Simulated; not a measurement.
# LiIn: computed DOS

Space group Fd-3m:1 (No. 227). a = 6.815 Å, b = 6.815 Å, c = 6.815 Å, α = 90.00°, β = 90.00°, γ = 90.00°
| atom | site | symmetry | x | y | z |
| --- | --- | --- | --- | --- | --- |
| Li | 8a | -43m | 0.5000 | 0.0000 | 0.5000 |
| In | 8b | -43m | 0.0000 | 0.0000 | 0.5000 |

The runs use the primitive cell with vectors (0.000, 3.407, 3.407), (3.407, 0.000, 3.407), (3.407, 3.407, 0.000) Å, to which the k mesh refers.

Structure from Materials Project entry mp-22460 (possibly hypothetical), not relaxed further.

Spin–orbit coupling is left out, though it moves levels of the heavy atoms by tenths of an eV or more.

These are results of DFT, r2SCAN, all-electron LAPW, scalar-relativistic, not measurements.

Numerical set-up: a Γ-centred 9×9×9 k mesh, Fermi–Dirac smearing of 0.05 eV, basis error target 1 meV/atom, no spin polarisation.

States per eV and cell, averaged over 0.6 eV, from -5.8 to 0.6 eV, with energies (bin centres) from the Fermi level; empty bins are left out. 

```json
{"E (eV)": "-5.6", "total": "1.15"}
{"E (eV)": "-5.0", "total": "0.54"}
{"E (eV)": "-4.4", "total": "0.34"}
{"E (eV)": "-3.8", "total": "1.13"}
{"E (eV)": "-3.2", "total": "1.59"}
{"E (eV)": "-2.6", "total": "1.59"}
{"E (eV)": "-2.0", "total": "1.29"}
{"E (eV)": "-1.4", "total": "0.99"}
{"E (eV)": "-0.8", "total": "0.46"}
{"E (eV)": "-0.2", "total": "0.25"}
{"E (eV)": "0.4", "total": "1.66"}
```

Time and hardware: the run behind this (4 atoms in its input) took 49 s of wall time on one thread (processor not recorded). The program was a development build.
